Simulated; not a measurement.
# MnI2 (P-3m1): moments, gap and shell filling against U

```
Mn I
1.0
     4.16000    0.00000    0.00000
    -2.08000    3.60267    0.00000
     0.00000    0.00000    6.82000
Mn I
1 2
Direct
  0.00000 0.00000 0.00000
  0.33333 0.66667 0.25000
  0.66667 0.33333 0.75000
```

Geometry: a structure as deposited in COD (the entry's cell lengths or inner coordinates differ somewhat from later room-temperature determinations); nothing is relaxed.

Settings: LDA, 9×9×5 k mesh, Fermi–Dirac smearing of 0.05 eV. PAW means the program on its default frozen-core files; LAPW is all-electron LAPW. Site moments are integrated in spheres about the atoms, whose radii differ between the methods. Start moments of the first PAW run (μB): Mn1 4.

U is Dudarev's effective value on Löwdin-orthogonalised free-atom orbitals with fully localised double counting, unless a row says otherwise (a row with U and J takes Liechtenstein's form); the search for lower states is left at its default. Gaps are Kohn–Sham gaps on the k mesh over both spins.

Without U, PAW counts the shell on its file's own orbitals, so that entry can be offset from the others.

```json
{"run": "no U", "largest site moment PAW (μB)": "4.45", "largest site moment LAPW (μB)": "4.53", "gap PAW (eV)": "0.90", "gap LAPW (eV)": "0.90", "Mn d electrons PAW": "5.44", "electrons LAPW": "5.42", "P PAW (GPa)": "-4.0", "P LAPW (GPa)": "-4.0"}
{"run": "U = 1 eV on Mn d", "largest site moment PAW (μB)": "?", "largest site moment LAPW (μB)": "–", "gap PAW (eV)": "1.34", "gap LAPW (eV)": "–", "Mn d electrons PAW": "?", "electrons LAPW": "–", "P PAW (GPa)": "?", "P LAPW (GPa)": "–"}
{"run": "U = 3 eV on Mn d", "largest site moment PAW (μB)": "4.58", "largest site moment LAPW (μB)": "4.67", "gap PAW (eV)": "2.13", "gap LAPW (eV)": "2.13", "Mn d electrons PAW": "5.30", "electrons LAPW": "5.30", "P PAW (GPa)": "-2.9", "P LAPW (GPa)": "-2.9"}
{"run": "U = 5 eV on Mn d", "largest site moment PAW (μB)": "4.65", "largest site moment LAPW (μB)": "4.74", "gap PAW (eV)": "2.71", "gap LAPW (eV)": "2.71", "Mn d electrons PAW": "5.23", "electrons LAPW": "5.23", "P PAW (GPa)": "-2.2", "P LAPW (GPa)": "-2.2"}
{"run": "U = 3 eV on Mn d, standard search for lower states", "largest site moment PAW (μB)": "4.58", "largest site moment LAPW (μB)": "–", "gap PAW (eV)": "2.13", "gap LAPW (eV)": "–", "Mn d electrons PAW": "5.30", "electrons LAPW": "–", "P PAW (GPa)": "-2.9", "P LAPW (GPa)": "–"}
```

Task: Fill in "largest site moment PAW (μB)" for the row "U = 1 eV on Mn d".

Result: 4.50.

Task: Fill in "Mn d electrons PAW" for the row "U = 1 eV on Mn d".

Result: 5.38.

Task: What belongs in the row "U = 1 eV on Mn d", column "P PAW (GPa)"?

Result: -3.6.

Task: How does the PAW gap respond to U?

Result: From U = 0 to 5 eV it goes from 0.90 to 2.71 eV, a mean slope of 0.36, by way of 0.90, 1.34, 2.13, 2.71 eV. A slope near one would mean that both band edges belong to the corrected shell, and a slope near zero that neither does.

Task: Give the eigenvalues of the occupation matrix of Mn1 d for «U = 5 eV on Mn d» by LAPW.

Result: Majority spin: 1.00, 1.00, 1.00, 1.00, 1.00. Minority spin: 0.02, 0.02, 0.02, 0.10, 0.10.

The PAW files were made with PBE; the program remakes their cores once for the run's functional and then keeps them frozen. Spin–orbit coupling is left out although heavy atoms are present. In at least one run the program's final test of stability wasn't made or came to no verdict. None of this fixes the real material's magnetic order: only patterns that fit the cell were computed, at zero temperature, with a functional that can overstate moments.

Timing: 8 timed runs behind this (inputs of 3 atoms) needed 15 to 48 s of wall time each (median 21 s), on 2 threads of Arm Neoverse V1. Launch command: `dft run input.yaml --threads 2 --pin off --max-ram 6144MiB --backend cpu --events-out ev --progress --plain --runs-dir out`. The hosts were shared, and the program was a development build.
